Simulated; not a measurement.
Crystal: SrFeO3.

```
Sr Fe O
1.0
     3.82881    0.00000    0.00000
     0.00000    3.82881    0.00000
     0.00000    0.00000    3.82881
Sr Fe O
1 1 3
Direct
  0.00000 0.00000 0.00000
  0.50000 0.50000 0.50000
  0.50000 0.50000 0.00000
  0.50000 0.00000 0.50000
  0.00000 0.50000 0.50000
```

The cell is a database's computed one.

```yaml
Program: an electronic-structure code
Task: relaxation of cell and atoms
Functional: PBEsol
Potentials_or_basis: built-in PAW
Cutoff: "420 eV (not typed: the program's choice for these potentials)"
k_mesh: 7 × 7 × 7
Occupations: fermi-dirac, width 0.05 eV
Spin: collinear spin, ferromagnetic start
Starting_moments: "[0.0, 3.0, 0.0, 0.0, 0.0] μB"
```

At the start: volume 11.23 Å³/atom.

Problem. Where does the relaxation end?

Solution. It ends after 7 steps and the volume is 10.78 Å³/atom (-4.0 %); space group Pm-3m (No. 221, to 0.05 Å); moment 3.21 μB per cell.

The path:
```csv
step,energy change (eV),largest force (eV/Å),volume (Å³)
1,0.0000,0.0000,56.13
2,-0.0459,0.0000,54.70
3,-0.0553,0.0000,53.85
4,-0.0549,0.0000,53.97
5,-0.0468,0.0000,53.97
6,-0.0472,0.0000,53.89
7,-0.0467,0.0000,53.89
```

Final structure:
```yaml
crystal:
  lattice:
    - [3.77729, 0.00000, 0.00000]
    - [0.00000, 3.77729, 0.00000]
    - [0.00000, 0.00000, 3.77729]
  atoms:
    - { symbol: Sr, position: [0.00000, 0.00000, 0.00000] }
    - { symbol: Fe, position: [0.50000, 0.50000, 0.50000] }
    - { symbol: O, position: [0.50000, 0.50000, 0.00000] }
    - { symbol: O, position: [0.50000, 0.00000, 0.50000] }
    - { symbol: O, position: [0.00000, 0.50000, 0.50000] }
```

Caveat: the plane-wave basis is chosen anew once the cell has moved, so the energies of steps on either side of that aren't comparable; the pressure holds a Pulay correction of +0.8 GPa for the finite cutoff; a cell with one magnetic atom can't hold antiferromagnetic order, which such compounds often take; the PAW data sets come from PBE, with cores solved anew for the run's functional, which leaves a small shift of forces and pressure.

A run of the PBEsol cell relaxation behind this (5 atoms in its input) took 27 s of wall time on one thread of Intel Xeon at 2.3 GHz, with a peak memory of 0.41 GiB. The command was `dft run input.yaml --threads 1 --pin off --max-ram 3584MiB --backend cpu --events-out ev --progress --plain --runs-dir out`. The host was shared, and the program was a development build.
